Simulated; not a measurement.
The system is ZrO2.

```xyz
12
Lattice="7.6661 0.0000 0.0000 0.0000 3.4478 0.0000 0.0000 0.0000 5.4258" Properties=species:S:1:pos:R:3 pbc="T T T"
Zr    1.2999    2.5858    4.6448
Zr    5.1330    2.5858    3.4940
Zr    2.5331    0.8619    1.9318
Zr    6.3662    0.8619    0.7811
O     6.8230    2.5858    4.8374
O     4.9321    0.8619    4.7153
O     1.0990    0.8619    3.4234
O     2.9899    2.5858    3.3013
O     4.6762    0.8619    2.1245
O     6.5671    2.5858    2.0024
O     2.7340    2.5858    0.7105
O     0.8431    0.8619    0.5884
```

Measurements of this composition are mostly on another form, of space group No. 14.

```yaml
Program: an electronic-structure code
Task: relaxation of cell and atoms
Functional: PBE
Potentials_or_basis: built-in PAW
Cutoff: "420 eV (not typed: the program's choice for these potentials)"
k_mesh: 4 × 8 × 5
Occupations: fermi-dirac, width 0.05 eV
Spin: no spin polarisation
Hubbard_terms: Zr d U = 1 eV
```

At the start: volume 11.95 Å³/atom.

Task: How do energy, volume and symmetry change on relaxing?

Result: It ends after 8 steps and the volume is 12.24 Å³/atom (+2.4 %); space group Pnma (No. 62, to 0.05 Å).

The path:
| step | energy change (eV) | largest force (eV/Å) | volume (Å³) |
| --- | --- | --- | --- |
| 1 | 0.0000 | 0.1045 | 143.41 |
| 2 | -0.0207 | 0.0665 | 147.48 |
| 3 | -0.0277 | 0.0394 | 146.62 |
| 4 | -0.0282 | 0.0287 | 146.57 |
| 5 | -0.0280 | 0.0068 | 146.66 |
| 6 | -0.0432 | 0.0068 | 146.66 |
| 7 | -0.0427 | 0.0009 | 146.82 |
| 8 | -0.0433 | 0.0009 | 146.82 |

Final structure:
```
CELL_PARAMETERS angstrom
7.74470 0.00000 0.00000
0.00000 3.47194 0.00000
0.00000 0.00000 5.46034
ATOMIC_POSITIONS crystal
Zr 0.16931 0.75000 0.85730
Zr 0.66931 0.75000 0.64270
Zr 0.33069 0.25000 0.35730
Zr 0.83069 0.25000 0.14270
O 0.89076 0.75000 0.89064
O 0.64560 0.25000 0.86756
O 0.14560 0.25000 0.63244
O 0.39076 0.75000 0.60936
O 0.60924 0.25000 0.39064
O 0.85440 0.75000 0.36756
O 0.35440 0.75000 0.13244
O 0.10924 0.25000 0.10936
```

Caveat: the plane-wave basis is chosen anew once the cell has moved, so the energies of steps on either side of that aren't comparable; the pressure holds a Pulay correction of +0.6 GPa for the finite cutoff.

Cost: the PBE+U cell relaxation behind this (12 atoms in its input) needed 92 s on 4 threads of Arm Neoverse V1, with a peak memory of 1 GiB. Command: `dft run input.yaml --threads 4 --pin off --max-ram 11264MiB --backend cpu --events-out ev --progress --plain --runs-dir out`. The host was shared with other jobs. The program was a development build.
